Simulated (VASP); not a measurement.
Runs of VASP 6.6.1 on LaSb. The structure is cubic, space group Fm-3m (No. 225). The conventional cell has a = 6.490 Å, b = 6.490 Å, c = 6.490 Å, α = 90.00°, β = 90.00°, γ = 90.00°. La (site symmetry m-3m) is surrounded by 6 Sb at 3.25 Å. Around Sb (site symmetry m-3m) lie 6 La at 3.25 Å. 

| task | cell | cutoff (eV) | smearing | gap on the mesh (eV) | pressure (GPa) | relaxed volume (Å³/atom) |
| --- | --- | --- | --- | --- | --- | --- |
| relaxation of cell and atoms | relaxed | 600 | gaussian 0.1 eV | none | 0.0 | 33.57 |
| single point | Fm-3m, 33.59 Å³/atom | 520 | gaussian 0.1 eV | none | 0.0 | - |
| relaxation of cell and atoms | relaxed from: cell and atoms relaxed tightly for response | 600 | fermi-dirac 0.15 eV | none | 0.0 | (a) |
| single point | cell and atoms relaxed tightly for response | 520 | fermi-dirac 0.15 eV | none | 0.0 | - |

Alike in all rows: level PBEsol; potentials or basis VASP PAW PBE potentials, release 64 (La, Sb); no spin polarisation; k mesh 12 × 12 × 12.

Problem. Estimate the missing entries.

Solution. (a) 33.55.

Caveats: the PAW data sets were made with another functional, which shifts forces and pressure a little.

A k mesh can miss the band edges, and the runs leave out spin-orbit coupling on La, Sb.

A gap of «none» marks a metal or a gap under the smearing width.

Wall times with 2 atoms in the input: PBEsol single point (2 runs), 54 to 61 s each; PBEsol cell relaxation (2 runs), 92 s to 2.5 min each. They ran on one MPI rank of Intel Xeon Platinum 8488C (Sapphire Rapids). Launch command: `mpirun -np 1 vasp_std > vasp.out`. Each time covers all that its run computed. The hosts were shared, so the times are rough.
